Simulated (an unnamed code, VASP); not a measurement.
**SiRu in VASP and in the unnamed code**

```
Ru Si
1.0
     2.95450    0.00000    0.00000
     0.00000    2.95450    0.00000
     0.00000    0.00000    2.95450
Ru Si
1 1
Direct
  0.00000 0.00000 0.00000
  0.50000 0.50000 0.50000
```

Change from the starting cell: volume scaled by 1.04.

Alike in both runs: task single point; functional PBE; k mesh 9 × 9 × 9; occupations fermi-dirac, width 0.05 eV; no spin polarisation.

```csv
,VASP,unnamed code
version,VASP 6.6.1,unnamed code
potentials or method,"VASP PAW PBE potentials, release 64 (Ru_pv, Si)",unnamed-code PAW
plane-wave cutoff (eV),520,420
valence electrons in the cell,18,20
```

```tsv
	VASP	unnamed code	unnamed code less VASP
gap on the k mesh at the Fermi level (eV)	none	none	-
pressure (GPa)	-4.5	-4.5	+0.03
```

A gap of «none» marks a metal or a gap that the smearing closes. The two sets of potentials don't hold the same shells in valence.

Cost of the runs:

- unnamed code: 0.89 s of wall time on 1 thread of an Intel Xeon at 2.3 GHz, started by `dft run input.yaml --threads 1 --pin off --max-ram 3584MiB --backend cpu --events-out ev --progress --plain --runs-dir out`.

Each time is that of a single run on a shared host, so it is rough. A run may also have computed things that aren't shown. The unnamed code was a development build.
